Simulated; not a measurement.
# AgAu: the effect of functional

The system is AgAu.

```
CELL_PARAMETERS angstrom
2.95461 0.00000 0.00000
-1.47730 2.55876 0.00000
0.00000 0.00000 4.72801
ATOMIC_POSITIONS crystal
Au 0.66667 0.33333 0.00000
Ag 0.00000 0.00000 0.50000
```

The cell comes from a database or a generator and needn't be the stable form of this composition.

The cell isn't the ideal one: volume scaled by 1.02.

Alike in all runs:

- Program: an electronic-structure code
- Task: single point
- Potentials or basis: all-electron LAPW, scalar-relativistic
- Cutoff: 239 eV (chosen from the basis error)
- Basis error allowed: 0.001 eV/atom
- k mesh: 10 × 10 × 6
- Occupations: fermi-dirac, width 0.05 eV
- Spin: no spin polarisation

Q: One run gave: pressure -2.6 GPa. Which functional did it use?
A. PBEsol
B. LDA
C. r2SCAN

A: C.

```csv
functional,pressure (GPa)
LDA,-11.3
PBEsol,-7.0
r2SCAN,-2.6
```

Runs at the PBE level aren't shown here.

Time and hardware: 3 timed runs behind this (inputs of 2 atoms) took 36 to 54 s of wall time each, on one thread of Intel Xeon at 2.7 GHz. The hosts were shared, and the program was a development build.
